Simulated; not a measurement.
Something may be wrong with this calculation of GaHO2.

File input.yaml:

```yaml
crystal:
  lattice:
    - [2.96465307, 0.0, 0.0]
    - [0.0, 4.33355558, 0.0]
    - [0.0, 0.0, 4.90006945]
  atoms:
    - { symbol: Ga, spin: 0.5, spin_axis: [0.0, 0.0, 0.5], position_ang: [0.0, 3.359569376, 0.006130281] }
    - { symbol: Ga, spin: 0.5, spin_axis: [0.0, 0.0, -0.5], position_ang: [1.482326535, 0.973986204, 2.456165006] }
    - { symbol: O, position_ang: [1.482326535, 0.038135332, 4.166313695] }
    - { symbol: O, position_ang: [0.0, 4.295420248, 1.71627897] }
    - { symbol: O, position_ang: [1.482326535, 2.145300732, 0.7009321] }
    - { symbol: O, position_ang: [0.0, 2.188254848, 3.150966825] }
    - { symbol: H, position_ang: [0.0, 3.011539274, 2.541899022] }
    - { symbol: H, position_ang: [1.482326535, 1.322016306, 0.091864297] }
hamiltonian:
  xc: rpbe
  pseudopotentials: { kind: paw_fr }
  dispersion: d4
magnetization:
  NONCOLLINEAR: true
  spin_orbit: true
kpoints:
  mp_grid: { grid: [9, 6, 6] }
scf:
  occupations: { method: fixed }
  n_extra_bands: 20
  max_iter: 100
output:
  forces: true
  stress: true
  eigenvalues: true
  dos: { projected: true, de: 0.05, nscf_kmesh: { grid: [14, 9, 9] } }
```

Potentials or basis: built-in PAW.

Run with:

```sh
$ dft run input.yaml --threads 4 --pin off --max-ram 10240MiB --backend cpu --events-out ev --progress --plain --runs-dir out
```

Output:

```text
Error: YAML parse error: error: line 20 column 3: unknown field `NONCOLLINEAR`, expected one of spin_polarized, noncollinear, spin_orbit, initial_magnetization, per_species, retry_lost_moments, magnetic_field, spin_locking, spin_spiral
  --> <input>:20:3
   |
18 |   dispersion: d4
19 | magnetization:
20 |   NONCOLLINEAR: true
   |   ^ unknown field `NONCOLLINEAR`, expected one of spin_polarized, noncollinear, spin_orbit, initial_magnetization, per_species, retry_lost_moments, magnetic_field, spin_locking, spin_spiral
21 |   spin_orbit: true
22 | kpoints:
   |
```

What happened, and what is wrong with the input?

The program refused the input. The input holds a flaw that was put in on purpose: a misspelt key (magnetization.noncollinear = NONCOLLINEAR).

Cost: the run behind this (8 atoms in its input) lasted 0.02 s of wall time on 4 threads of Arm Neoverse V1. The host was shared with other jobs. The program was a development build.
